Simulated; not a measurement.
# MoS2 with fluorine replacing S — gradients around a point defect

Defect: fluorine replacing S, cell charge +1, 54 atoms; a supercell of MoS2 (space group P6_3/mmc) built from a structure deposited in the COD, with all atoms left at the host's positions.

```
Mo F S
1.0
     9.50700    0.00000    0.00000
    -4.75350    8.23330    0.00000
     0.00000    0.00000   12.32400
Mo F S
18 1 35
Cartesian
  0.0000 1.8296 3.0810
  -1.5845 4.5741 3.0810
  -3.1690 7.3185 3.0810
  3.1690 1.8296 3.0810
  1.5845 4.5741 3.0810
  0.0000 7.3185 3.0810
  6.3380 1.8296 3.0810
  4.7535 4.5741 3.0810
  3.1690 7.3185 3.0810
  1.5845 0.9148 9.2430
  0.0000 3.6592 9.2430
  -1.5845 6.4037 9.2430
  4.7535 0.9148 9.2430
  3.1690 3.6592 9.2430
  1.5845 6.4037 9.2430
  7.9225 0.9148 9.2430
  6.3380 3.6592 9.2430
  4.7535 6.4037 9.2430
  0.0000 1.8296 7.6779
  -1.5845 4.5741 7.6779
  -3.1690 7.3185 7.6779
  3.1690 1.8296 7.6779
  1.5845 4.5741 7.6779
  0.0000 7.3185 7.6779
  6.3380 1.8296 7.6779
  4.7535 4.5741 7.6779
  3.1690 7.3185 7.6779
  1.5845 0.9148 1.5159
  0.0000 3.6592 1.5159
  -1.5845 6.4037 1.5159
  4.7535 0.9148 1.5159
  3.1690 3.6592 1.5159
  1.5845 6.4037 1.5159
  7.9225 0.9148 1.5159
  6.3380 3.6592 1.5159
  4.7535 6.4037 1.5159
  0.0000 1.8296 10.8081
  -1.5845 4.5741 10.8081
  -3.1690 7.3185 10.8081
  3.1690 1.8296 10.8081
  1.5845 4.5741 10.8081
  0.0000 7.3185 10.8081
  6.3380 1.8296 10.8081
  4.7535 4.5741 10.8081
  3.1690 7.3185 10.8081
  1.5845 0.9148 4.6461
  0.0000 3.6592 4.6461
  -1.5845 6.4037 4.6461
  4.7535 0.9148 4.6461
  3.1690 3.6592 4.6461
  1.5845 6.4037 4.6461
  7.9225 0.9148 4.6461
  6.3380 3.6592 4.6461
  4.7535 6.4037 4.6461
```

Atom numbers follow the list; atoms alike are taken as one site, whose name carries the number of the first.

The defect sits at fractional position (0.1111, 0.2222, 0.6230).

Computed with an electronic-structure code: DFT, PBE, plane waves and PAW, scalar-relativistic, 420 eV cutoff, Γ-centred 3×3×2 k-points, Fermi–Dirac smearing 0.01 eV, cell charge +1.

Conventions: |V_zz| ≥ |V_yy| ≥ |V_xx|, η = (V_xx − V_yy)/V_zz, C_Q = eQV_zz/h.

Moments used: Q(95Mo) = -22.00 mb; Q(33S) = -69.40 mb. A dash for C_Q marks nuclei without such a moment.

The last gradient column comes from a run on the pure host: its own cell of 6 atoms at the same lattice, PBE, 12×12×3 k-points, atoms as given. Small differences can come from the two k-meshes.

(1) What gradients do the nuclei at and around the defect feel?

## Answers

(1) The run is not spin-polarised.

```json
{"site": "F", "atoms alike": "1", "distance (Å)": "0.00", "V_zz (10²¹ V/m²)": "1.65", "η": "0.00", "C_Q (MHz)": "–", "V_zz (η) in the pure host": "S -5.24 (0.00)"}
{"site": "Mo10", "atoms alike": "3", "distance (Å)": "2.41", "V_zz (10²¹ V/m²)": "12.68", "η": "0.92", "C_Q (MHz)": "-6.74", "V_zz (η) in the pure host": "-7.53 (0.00)"}
{"site": "S37", "atoms alike": "1", "distance (Å)": "3.13", "V_zz (10²¹ V/m²)": "-4.54", "η": "0.00", "C_Q (MHz)": "7.62", "V_zz (η) in the pure host": "-5.24 (0.00)"}
{"site": "S20", "atoms alike": "6", "distance (Å)": "3.17", "V_zz (10²¹ V/m²)": "-4.57", "η": "0.28", "C_Q (MHz)": "7.66", "V_zz (η) in the pure host": "-5.24 (0.00)"}
{"site": "S46", "atoms alike": "3", "distance (Å)": "3.54", "V_zz (10²¹ V/m²)": "-5.31", "η": "0.01", "C_Q (MHz)": "8.91", "V_zz (η) in the pure host": "-5.24 (0.00)"}
{"site": "Mo14", "atoms alike": "3", "distance (Å)": "3.98", "V_zz (10²¹ V/m²)": "-8.22", "η": "0.02", "C_Q (MHz)": "4.37", "V_zz (η) in the pure host": "-7.53 (0.00)"}
{"site": "S38", "atoms alike": "6", "distance (Å)": "4.45", "V_zz (10²¹ V/m²)": "-5.97", "η": "0.42", "C_Q (MHz)": "10.0", "V_zz (η) in the pure host": "-5.24 (0.00)"}
{"site": "Mo8", "atoms alike": "1", "distance (Å)": "7.16", "V_zz (10²¹ V/m²)": "-7.33", "η": "0.00", "C_Q (MHz)": "3.90", "V_zz (η) in the pure host": "-7.53 (0.00)"}
{"site": "S30", "atoms alike": "3", "distance (Å)": "7.84", "V_zz (10²¹ V/m²)": "-5.13", "η": "0.00", "C_Q (MHz)": "8.60", "V_zz (η) in the pure host": "-5.24 (0.00)"}
```

The nearest sites are listed, then the nearest (where missing) and the farthest of each element, and those where the tensor moves most: 9 of 21 sites, with |V_zz| up to 7.47 on the others.

Against the pure host, among the host's own atoms, the gradient tensor moves most on Mo10 at 2.41 Å, by 13.87 along its most changed direction (V_zz from -7.53 to 12.68, now along another axis); on S30, the farthest listed (7.84 Å), it moves by 0.11. On Mo10 the largest value lies along another axis than in the host, so the two V_zz can't be compared directly.

The impurity has 3 Mo at 2.41 Å.

The defect repeats with the cell of 54 atoms, so it feels its images. Mo8 and S30 lie about as near to a second image as to the first, so V_zz and η there (zeros too) aren't those beside a lone defect. A uniform background compensates the cell's charge. Without spin–orbit coupling (the program notes it for Mo) the gradients can shift by some per cent, and by up to a factor of two as the program warns. The neighbours have not yet relaxed around the defect (largest force 2.1 eV/Å), and relaxing can change the values around it severalfold. Where η is near 1 the sign of V_zz means little.

The run took 1.9 min of wall time (7.4 min of CPU time) and 5.2 GiB at its peak, on 4 threads of Arm Neoverse V1 (aarch64; 8 cores open to the job, memory cap 8.0 GiB, no GPU), a shared host with a load of 0.3 a core.
